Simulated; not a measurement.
The system is YbP.

```
Yb P
1.0
     0.00000    2.77575    2.77575
     2.77575    0.00000    2.77575
     2.77575    2.77575    0.00000
Yb P
1 1
Direct
  0.50000 0.50000 0.50000
  0.00000 0.00000 0.00000
```

| Item | Value |
| --- | --- |
| Program | unnamed code |
| Task | relaxation of cell and atoms |
| Functional | BLYP |
| Potentials or basis | built-in PAW |
| Cutoff | 420 eV (not typed: the program's choice for these potentials) |
| k mesh | 8 × 8 × 8 |
| Occupations | fermi-dirac, width 0.05 eV |
| Spin | collinear spin, ferromagnetic start |
| Starting moments | [1.0, 0.0] μB |

At the start: volume 21.39 Å³/atom.

Q: How do energy, volume and symmetry change on relaxing?

A: It ends after 5 steps and the volume is 23.55 Å³/atom (+10.1 %); space group Fm-3m (No. 225, to 0.05 Å); moment 0.00 μB per cell.

Step by step:
| step | energy change (eV) | largest force (eV/Å) | volume (Å³) |
| --- | --- | --- | --- |
| 1 | 0.0000 | 0.0000 | 42.77 |
| 2 | -0.0662 | 0.0000 | 49.34 |
| 3 | -0.0848 | 0.0000 | 47.38 |
| 4 | -0.0852 | 0.0000 | 47.09 |
| 5 | -0.0862 | 0.0000 | 47.09 |

Final structure:
```
Yb P
1.0
     0.00000    2.86622    2.86622
     2.86622    0.00000    2.86622
     2.86622    2.86622    0.00000
Yb P
1 1
Direct
  0.50000 0.50000 0.50000
  0.00000 0.00000 0.00000
```

Caveat: the plane-wave basis is chosen anew once the cell has moved, so the energies of steps on either side of that aren't comparable; the volume moved by +10 % from the deposited cell, more than functionals usually miss; without U or exact exchange the f levels are misplaced, which can close gaps and shift moments and volumes; the PAW data sets come from PBE, with cores solved anew for the run's functional, which leaves a small shift of forces and pressure; the starting moments weren't kept.

The BLYP cell relaxation behind this (2 atoms in its input) took 21 s of wall time on 2 threads of AMD EPYC 7R43 (Zen 3), with a peak memory of 0.41 GiB. Command: `dft run input.yaml --threads 2 --pin off --max-ram 5632MiB --backend cpu --events-out ev --progress --plain --runs-dir out`. The host was shared, and the program was a development build.
